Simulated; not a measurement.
# Review of an SCF result for CrBrO

CrBrO is taken in the coordinates of a database entry, unrelaxed (space group Pmmn), 6 atoms in the cell. Forces or pressure are large there, so the entry is far from the computed equilibrium and may be faulty or of a sample under other conditions, or the chosen U doesn't suit it. Source: COD entry 1534386, which need not be the ambient phase.

These are results of DFT, PBE+U, PAW, plane waves, scalar-relativistic, not measurements.

```yaml
crystal:
  lattice:
    - [3.232, 0.0, 0.0]
    - [0.0, 3.863, 0.0]
    - [0.0, 0.0, 8.36]
  atoms:
    - { symbol: Cr, position: [0.5, 0.5, 0.102], spin: 3.0 }
    - { symbol: Cr, position: [0.0, 0.0, 0.898], spin: -3.0 }
    - { symbol: O, position: [0.0, 0.5, 0.965] }
    - { symbol: O, position: [0.5, 0.0, 0.035] }
    - { symbol: Br, position: [0.0, 0.5, 0.32] }
    - { symbol: Br, position: [0.5, 0.0, 0.68] }
magnetization:
  spin_polarized: true
hamiltonian:
  xc: pbe
  pseudopotentials: { kind: paw }
  hubbard: { sites: [{ species: Cr, l: d, u_eff: 3.7 }] }
basis:
  ecutwfc: 420
kpoints:
  mp_grid: { grid: [7, 6, 3] }
scf:
  occupations: { method: gaussian, width: 0.05 }
  lower_state_search: "off"
output:
  forces: true
  stress: true
```

Time: 17 s on 2 threads of Arm Neoverse V1, on a shared host, peak memory 0.51 GiB.

The end of the output:

```
SCF converged after 11 iterations
Magnetization: 0.0000 μB (27.0000 up, 27.0000 down)
Absolute magnetization: 6.5053 μB (∫|ρ↑−ρ↓|, with the PAW one-centre terms)
Spin contamination: 3.0807 ħ² per cell (⟨S²⟩ above its minimum at these occupations)
Per-site moments (μB) at R_I (Å): [(2.4696, 0.8170), (-2.4696, 0.8170), (-0.0011, 0.8170), (0.0011, 0.8170), (-0.0401, 1.0047), (0.0401, 1.0047)]
Free energy (F): -13455.685955 eV
Harris-Foulkes:  -13455.685955 eV  (|F-HF|=1.68e-8)
Internal energy: -13455.685955 eV  (E = F + TS)
E sigma→0 (E₀):  -13455.685955 eV
Fermi energy:    7.500629 eV
--- Forces (eV/Å), atoms counted from 1 ---
  atom   1  Cr     0.00000000    -0.00000000    -0.18353395
  atom   2  Cr     0.00000000     0.00000000     0.18355479
  atom   3  O      0.00000000    -0.00000000    -1.40137732
  atom   4  O      0.00000000     0.00000000     1.40136729
  atom   5  Br     0.00000000     0.00000000     0.75934266
  atom   6  Br     0.00000000    -0.00000000    -0.75934080
--- Stress (GPa, compression-positive) ---
       11.900888       0.000000      -0.000000
        0.000000       4.380909       0.000000
       -0.000000       0.000000       8.544274
  P = ⅓ Tr σ = 8.2754 GPa (82.754 kbar)
```

A static U favours moments and orbital order; the result depends on U and need not be the measured state.

Site moments are taken inside atomic spheres and don't add up to the total.

Eigenvalues of the Hubbard occupation matrices: Cr1 up 0.34 0.39 0.98 0.99 0.99, down 0.07 0.09 0.09 0.21 0.26; Cr2 up 0.07 0.09 0.09 0.21 0.26, down 0.34 0.39 0.98 0.99 0.99.

Has the SCF ended in the lowest solution? If not, by how much is it too high?

No. A state 5.8 meV/atom (0.035 eV per cell) lower exists in this cell: ferromagnetic, site moments Cr1 2.50, Cr2 2.50 μB, total 6.00 μB per cell, a gap of 1.28 eV on the k-mesh. It was reached from: parallel moments, default search for lower states [Cr1 3.00, Cr2 3.00 μB]; a moment on one site alone, plain SCF [Cr2 3.00 μB]. Its occupation eigenvalues are Cr1 up 0.34 0.41 0.98 0.99 0.99, down 0.07 0.08 0.08 0.21 0.25; Cr2 up 0.34 0.41 0.98 0.99 0.99, down 0.07 0.08 0.08 0.21 0.25. The wrong state matters: forces differ by up to 0.11 eV/Å (largest force 1.41 there, 1.40 eV/Å here). “Lowest” means lowest among the runs made in this cell.
